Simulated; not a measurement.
Runs of the program on Ge2Mo. The structure is tetragonal, space group I4/mmm (No. 139). The conventional cell has a = 3.320 Å, b = 3.320 Å, c = 8.186 Å, α = 90.00°, β = 90.00°, γ = 90.00°. Mo (site symmetry 4/mmm) has 10 Ge at 2.70 to 2.77 Å as nearest neighbours. Ge (site symmetry 4mm) has 5 Ge at 2.65 to 2.76 Å and 5 Mo at 2.70 to 2.77 Å as nearest neighbours. The cell comes from a database or a generator and needn't be the stable form of this composition.

| task | level | potentials or basis | k mesh | cutoff (eV) | smearing | basis error allowed | mesh quality | gap on the mesh (eV) | pressure (GPa) | V0 of scaled cells (Å³/atom) | B0 (GPa) | largest force (eV/Å) |
| --- | --- | --- | --- | --- | --- | --- | --- | --- | --- | --- | --- | --- |
| band structure | PBEsol | all-electron LAPW, non-relativistic | 11 × 11 × 11 | 238 | fermi-dirac 0.05 eV | 0.002 eV/atom | not flagged | - | (b) | - | - | 0.09 |
| band structure | PBEsol | all-electron LAPW, scalar-relativistic | 11 × 11 × 11 | 239 | fermi-dirac 0.05 eV | 0.002 eV/atom | not flagged | - | -2.3 | - | - | 0.06 |
| equation of state | PBEsol | all-electron LAPW, scalar-relativistic | 11 × 11 × 11 | - | fermi-dirac 0.05 eV | 0.001 eV/atom | not flagged | - | - | 14.85 | 182 | - |
| single point | PBEsol | all-electron LAPW, scalar-relativistic | 7 × 7 × 7 | 239 | fermi-dirac 0.03 eV | 0.002 eV/atom | coarse | none | -2.3 | - | - | 0.03 |
| single point | PBEsol | all-electron LAPW, scalar-relativistic | 11 × 11 × 11 | 260 | fermi-dirac 0.05 eV | 0.001 eV/atom | not flagged | none | -2.3 | - | - | 0.06 |
| band structure | LDA | all-electron LAPW, scalar-relativistic | 11 × 11 × 11 | 239 | fermi-dirac 0.05 eV | 0.002 eV/atom | not flagged | - | -5.8 | - | - | 0.01 |
| equation of state | r2SCAN | all-electron LAPW, scalar-relativistic | 11 × 11 × 11 | - | fermi-dirac 0.05 eV | 0.002 eV/atom | not flagged | - | - | 15.03 | 180 | - |
| band structure | PBEsol | all-electron LAPW, inner shells corrected to Dirac's equation | 11 × 11 × 11 | 239 | fermi-dirac 0.05 eV | 0.002 eV/atom | not flagged | - | (c) | - | - | 0.06 |
| phonons | PBEsol | all-electron LAPW, scalar-relativistic | 11 × 11 × 11 | 258 | fermi-dirac 0.05 eV | 0.002 eV/atom | not flagged | none | - | - | - | 0.06 |
| band structure | r2SCAN | all-electron LAPW, scalar-relativistic | 11 × 11 × 11 | 238 | fermi-dirac 0.05 eV | 0.002 eV/atom | not flagged | - | -0.1 | - | - | - |
| density of states | PBEsol | all-electron PAW datasets made for the crystal | 11 × 11 × 11 | 280 | fermi-dirac 0.05 eV | - | not flagged | none | -2.3 | - | - | 0.06 |
| equation of state | LDA | all-electron LAPW, scalar-relativistic | 11 × 11 × 11 | - | fermi-dirac 0.05 eV | 0.002 eV/atom | not flagged | - | - | 14.56 | (a) | - |

Alike in all rows: no spin polarisation; cell as given.

Estimate the missing entries.

(a) 191; (b) -0.8; (c) -2.2.

Caveats: some runs use coarse meshes; the cell was scaled at fixed shape and fractional positions, which overstates the stiffness of a crystal with free parameters, most of all of layers and chains (some runs); relativity is left out, which matters for the heavier elements (some runs); the k mesh is thin for a metal, which can move the energy by tens of meV per atom (some runs); a metal's response needs a denser mesh (some runs); the program warned that the printed levels may be off, so bands, gaps and densities of states are rough (some runs).

A k mesh can miss the band edges, and the runs leave out spin-orbit coupling on Ge, Mo.

A gap of «none» marks a metal or a gap under the smearing width.

Not every run made on this cell is shown here.

Timing: 12 timed runs behind this took 9.9 s to 7.9 min of wall time each (median 32 s), on 2 threads of various Arm Neoverse and Intel Xeon processors. Among them: PBEsol single point (2 runs, 3 atoms), 9.9 to 41 s each; r2SCAN band structure (3 atoms), 29 s; PBEsol band structure (3 runs, 3 atoms), 32 s each; LDA equation of state (3 atoms), 3.9 min; PBEsol equation of state (3 atoms), 4.3 min; PBEsol phonon run, 7.9 min. Launch command of the longest: `dft run input.yaml --threads 2 --pin off --max-ram 8192MiB --backend cpu --events-out ev --progress --plain --runs-dir out`. Each time covers all that its run computed. The hosts were shared, so the times are rough. The program was a development build.
